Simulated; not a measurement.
## AlGaN₂ (P3m1), zone-centre modes

Computed with DFT r2SCAN, scalar-relativistic, plane waves, PAW. The runs took a 500 eV cutoff, a Γ-centred 12×12×6 mesh and Gaussian smearing (0.05 eV). No spin polarisation.

The undisturbed cell (as given, not relaxed at this level, and it needn't be the usual structure):

```yaml
crystal:
  lattice:
    - [3.14528, 0.00000, 0.00000]
    - [-1.57264, 2.72389, 0.00000]
    - [0.00000, 0.00000, 5.09689]
  atoms:
    - { symbol: Al, position: [0.00000, 0.00000, 0.99926] }
    - { symbol: Ga, position: [0.66667, 0.33333, 0.49717] }
    - { symbol: N, position: [0.66667, 0.33333, 0.11180] }
    - { symbol: N, position: [0.00000, 0.00000, 0.62816] }
```

Harmonic modes by finite displacements of 0.02 Å, without the LO–TO term.

Task: At this geometry, is the structure stable against these modes?

Result: Yes: no mode is imaginary beyond 10 cm⁻¹, and only the three translations lie near zero.

Task: List the wavenumbers in cm⁻¹.

Result: 0, 0, 0, 191, 191, 424, 572, 572, 605, 646, 646, 720.

Cost: 1 run of about 5.7 core-minutes, on Arm Neoverse V1 (shared hosts).